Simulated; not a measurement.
## CuPd: strain energy, fitted

CuPd, Pm-3m, a = 2.961 Å. The structure is a COD entry; whether it is the stable form wasn't checked. The program: PBEsol, PAW, 420 eV, Γ-centred 18×18×18 mesh on 2 atoms, Gaussian smearing 0.10 eV; no spin polarisation. Series: shear of c along a, cell held, atoms fixed by symmetry; x is the strain in per cent (engineering shear). y is the free energy over the unstrained cell, V0 = 12.986 Å³/atom. Symmetry makes y even in x.

```tsv
x (%)	y (meV/atom)
0.0	0.00
1.0	0.43
2.0	1.71
3.0	3.84
4.0	6.82
6.0	?
```

**Question.** Fit y = c2 x² + c4 x⁴ to the other rows, turn c2 into a modulus, and predict the missing energy.

**Answer.** Least squares on the rows shown. y = 0.42758 x² − 8.4645×10⁻⁵ x⁴. In eV per unit strain² c2 is 4.276; this is the shear stiffness (E = ½ C V0 γ²): 2 × 4.276 × 160.2 / (12.986) = 105 GPa. At x = 6.0 the fit asked for gives 15.28 meV/atom. The run gave 15.31 meV/atom, so the fit is 0.03 meV/atom too low, a small miss on the scale of the series. The form still works here, 50 % of the fitted range beyond its end.

Timing: 6 of the runs behind this (PBEsol single point; inputs of 2 atoms) took 6.1 to 45 s of wall time each (median 44 s), on one thread of Arm Neoverse V1 or Arm Neoverse V2. The hosts were shared, and the program was a development build.
